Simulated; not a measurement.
Wanted: the native input for a run.

```yaml
Task: single point
Functional: PBE
Potentials_or_basis: built-in PAW
Cutoff: "420 eV (not typed: the program's choice for these potentials)"
k_mesh: 11 × 11 × 6
Occupations: fermi-dirac, width 0.05 eV
Spin: collinear spin, ferromagnetic start
Starting_moments: "[2.0, 2.0, 0.0] μB"
```

Crystal: V2H.

```
V H
1.0
     2.23000   -1.50000    0.00000
     2.23000    1.50000    0.00000
    -0.42747    0.00000    4.43947
V H
2 1
Direct
  0.25000 0.25000 0.25000
  0.75000 0.75000 0.75000
  0.50000 0.50000 0.00000
```

The input as run:

input.yaml

```yaml
crystal:
  lattice:
    - [2.23, -1.5, 0.0]
    - [2.23, 1.5, 0.0]
    - [-0.4274720562, 0.0, 4.4394670447]
  atoms:
    - { symbol: V, position: [0.25, 0.25, 0.25], spin: 2.0 }
    - { symbol: V, position: [0.75, 0.75, 0.75], spin: 2.0 }
    - { symbol: H, position: [0.5, 0.5, 0.0] }
hamiltonian:
  xc: pbe
  pseudopotentials: { kind: paw }
magnetization:
  spin_polarized: true
kpoints:
  mp_grid: { grid: [11, 11, 6] }
scf:
  occupations: { method: fermi_dirac, width: 0.05 }
output:
  forces: true
  stress: true
  eigenvalues: true
```

Potentials or basis: built-in PAW.

The run is started by

```console
$ dft run input.yaml --threads 2 --pin off --max-ram 5120MiB --backend cpu --events-out ev --progress --plain --runs-dir out
```

It gave:

- Pressure: -1.6 GPa
- Largest force: 1.870 eV/Å
- Band gap on the k mesh: none (metal or under the smearing width)
- Net moment: 0.00 μB per cell
- Absolute moment: 0.00 μB per cell

Caveat: the cell's inner coordinates are idealised or old, which leaves forces on the atoms; the starting moments weren't kept.

It took 8.8 s on 2 threads of Arm Neoverse V2 (shared host), peak memory 0.47 GiB.
